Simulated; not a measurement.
Input and command of a calculation (plane waves; scalar-relativistic PAW potentials unless the input names others):

```yaml
crystal:
  lattice:
    - [-2.5039917043, 0.0, 0.0]
    - [-1.2519958521, -2.1685204268, 0.0]
    - [0.0, 0.0, 13.5724]
  atoms:
    - { symbol: B, position: [0.3333333333, 0.3333333333, 0.8588827326] }
    - { symbol: B, position: [0.3333333333, 0.3333333333, 0.3680925997] }
    - { symbol: B, position: [0.6666666667, 0.6666666667, 0.1226975332] }
    - { symbol: B, position: [0.6666666667, 0.6666666667, 0.6134876661] }
    - { symbol: "N", position: [0.3333333333, 0.3333333333, 0.1226975332] }
    - { symbol: "N", position: [0.3333333333, 0.3333333333, 0.6134876661] }
    - { symbol: "N", position: [0.6666666667, 0.6666666667, 0.8588827326] }
    - { symbol: "N", position: [0.6666666667, 0.6666666667, 0.3680925997] }
basis:
  ecutwfc: 420
kpoints:
  mp_grid: { grid: [10, 10, 2] }
hamiltonian:
  xc: pbe
  dispersion: d3bj
scf:
  occupations: { method: fermi_dirac, width: 0.3 }
  n_extra_bands: 0
  max_iter: 50
output:
  forces: true
  eigenvalues: true
  stress: true
```

```bash
dft run input.yaml --threads 2 --pin off --max-ram 5120MiB --backend cpu --events-out ev --progress --plain --runs-dir out
```

Problem. Will this input run?

Solution. The program refuses it, because of too few bands (scf.n_extra_bands: not typed → 0). Also changed, but not at fault: scf.occupations: {"method": "gaussian", "width": 0.05} → {"method": "fermi_dirac", "width": 0.3}. With the sound run's settings it is accepted.

Abridged log:
```
Error: inconsistent input (scf.n_extra_bands, scf.occupations.method): n_bands = 16 leaves no empty band above the 16 bands per channel that the deck's 32 electrons occupy, and the occupations search for the Fermi level (a smearing at a finite width, or tetrahedra): a level found among occupied bands alone can fill a metal as an insulator; raise scf.n_extra_bands until at least 17 bands are solved (omitted, it auto-derives to 26) (see scf.n_extra_bands in the input reference)
```